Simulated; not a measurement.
Be2C: what symmetry allows forces and stress to be

```
Be C
1.0
     0.00000    2.18323    2.22911
     2.15653    0.04330    2.18581
     2.15653    2.13993    0.04330
Be C
2 1
Direct
  0.32956 0.19872 0.16864
  0.69692 0.83136 0.80128
  0.97353 0.96993 0.03007
```

Level of theory: DFT PBE, scalar-relativistic, plane waves, PAW.

Cutoff 420 eV; k points 12×12×12 on the computed 3-atom cell (Γ-centred); Gaussian smearing, width 0.02 eV; no spin polarisation.

This distorted cell has space group Cm, with 2 operations.

Without a calculation: in which directions can each atom feel a force?

A force must be left unchanged by every operation that keeps its atom in place, so it lies in the space that those operations leave fixed. Atoms that the group maps onto each other feel forces of one size.
```
atom site symmetry operations at the site equivalent to atom allowed force (Cartesian)
 Be1              1                       1                   1                              any direction
 Be2              1                       1                   1                              any direction
  C3              m                       2                   3  in the plane normal to (1.00, 0.00, 0.00)
```

That leaves 5 independent force components of 9, tied by 2 conditions that the forces sum to zero, so 3 remain. A relaxation in this cell that keeps the symmetry moves the atoms in these directions alone.

And the stress tensor?

It must be invariant under the point group, which leaves 4 independent components: xz, xy vanish.

Do the computed values obey this?

Yes. Forces (eV/Å):
```
Be1  7.883 -1.025 -1.104
Be2 -7.883 -1.025 -1.104
C3   0.000  2.049  2.207
```

Stress (GPa, compression positive, xx yy zz yz xz xy): 72.92 2.29 -6.29 -13.84 0.00 0.00. The program imposes the same operations on density, forces and stress, so this confirms the analysis and is no independent test of the calculation.

The smearing is narrow for a metal on this mesh.

The PBE single point behind this (3 atoms in its input) needed 3.4 s of wall time on one thread (processor not recorded). The program was a development build.
